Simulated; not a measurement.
The system is AgAu.

```
Au Ag
1.0
     1.45759    0.84154    4.73064
    -1.45759    0.84154    4.73064
     0.00000   -1.68308    4.73064
Au Ag
1 1
Direct
  0.50000 0.50000 0.50000
  0.00000 0.00000 0.00000
```

The cell comes from a database or a generator and needn't be the stable form of this composition.

Program: an electronic-structure code. Alike in all runs: task band structure; cell as given; cutoff (eV) 242; smearing fermi-dirac 0.05 eV; basis error allowed 0.001 eV/atom.

Q: Order these runs on this cell by their pressure, lowest first.
A. level r2SCAN; potentials or basis all-electron LAPW, scalar-relativistic; spin off; k mesh 11 × 11 × 11
B. level PBEsol; potentials or basis all-electron LAPW, relativistic spinors; spin SOC, no magnetisation; k mesh 8 × 8 × 8
C. level LDA; potentials or basis all-electron LAPW, scalar-relativistic; spin off; k mesh 11 × 11 × 11

A: C (-9.3 GPa), B (-5.2 GPa), A (-0.3 GPa).

Caveats: the k mesh is thin for a metal, which can move the energy by tens of meV per atom (some runs).

Not every run made on this cell is shown here.

Time and hardware: 3 timed runs behind this (inputs of 2 atoms) took 60 s to 6.5 min of wall time each, on one thread of Arm Neoverse V2 or Intel Xeon at 2.5 GHz (Skylake/Cascade Lake). The hosts were shared, and the program was a development build.
